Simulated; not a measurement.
All numbers below come from an electronic-structure code, DFT PBE, scalar-relativistic, plane waves, PAW. Settings: cutoff 420 eV, Γ-centred meshes spaced at most about 0.3 Å⁻¹, and about 0.25 Å⁻¹ or finer for metals (2π included), Gaussian smearing. Collinear spin in cells that started with moments and kept them past the coarse steps, no spin elsewhere.

Temperature and zero-point effects are left out.

Compare these two cells of MnIr, each relaxed at this level.

A. (site moments Mn 2.8 μB)

```
CELL_PARAMETERS angstrom
0.00000 2.49675 2.49675
2.49675 0.00000 2.49675
2.49675 2.49675 0.00000
ATOMIC_POSITIONS crystal
Mn 0.00000 0.00000 0.00000
Ir 0.50000 0.50000 0.50000
```

B. (site moments Mn -2.2, 2.8 μB)

```
CELL_PARAMETERS angstrom
3.85460 0.00000 0.00000
-1.92730 3.33818 0.00000
0.00000 0.00000 4.77256
ATOMIC_POSITIONS crystal
Mn 0.00000 0.00000 0.00000
Mn 0.00000 0.00000 0.50000
Ir 0.33333 0.66667 0.22233
Ir 0.66667 0.33333 0.77767
```

Question: Which form is favoured at zero pressure, and by what margin per atom?

Answer: B is lower, by 0.31 eV/atom. A has the rock salt type, space group Fm-3m (No. 225), 15.6 Å³/atom and no gap on its mesh; B has space group P-3m1 (No. 164), 15.4 Å³/atom and no gap. Counting all near atoms (those within 1.25 times the shortest distance at each site; a plus sign parts nearer from farther groups), A has Mn 6, Ir 6 and B has Mn 8, Ir 6+3. Their magnetic states differ too, which can make part of the margin. Even the lower one lies +0.40 eV/atom against the reference forms of the elements (uncorrected), so neither is stable at this level. Both come from invented guesses. A third cell relaxed alike, in P4/mmm (a cell as deposited in COD), lies 0.51 eV/atom below the lower of the two.

Spin–orbit coupling, which can matter for Ir, is left out. The magnetic state reached may not be the lowest. Cells relaxed within their symmetry can be saddle points. Some structure types and database cells were kept out of the candidates from the start, so a known form may be missing.

The preference for B reflects metallic bonding more than packing density, since the two volumes are nearly equal. Rock salt suits ionic or strongly polar compounds, but Mn and Ir differ too little in electronegativity for charge transfer to repay a structure with only six unlike neighbours. B, a distorted NiAs-like arrangement, keeps the six Mn–Ir contacts and adds close Mn–Mn contacts along the c axis and longer Ir–Ir ones, which probably strengthens the d bonding.

The Mn moments alternate along these chains but do not cancel, as the shift of the Ir layers makes the two Mn sites inequivalent. A has a single Mn per cell, so its moments can only be parallel; the 0.31 eV/atom is therefore not a purely structural preference.

Both remain too open for an intermetallic of two transition metals. The much lower P4/mmm cell fits the known tetragonal, CuAu-type order of equiatomic MnIr, an antiferromagnet with close-packed coordination. The ranking of A and B thus concerns two unfavourable frameworks, not the alloy's ground state.

Time and hardware: 3 of the runs behind this (PBE cell relaxation; inputs of 2 to 4 atoms) took 46 s to 10 min of wall time each, on one thread of Intel Xeon 6975P-C (Granite Rapids). Launch command: `dft run input.yaml --threads 1 --pin off --max-ram 2560MiB --backend cpu --events-out ev --progress --plain --runs-dir out`. The hosts were shared, so the times are rough. The program was a development build.
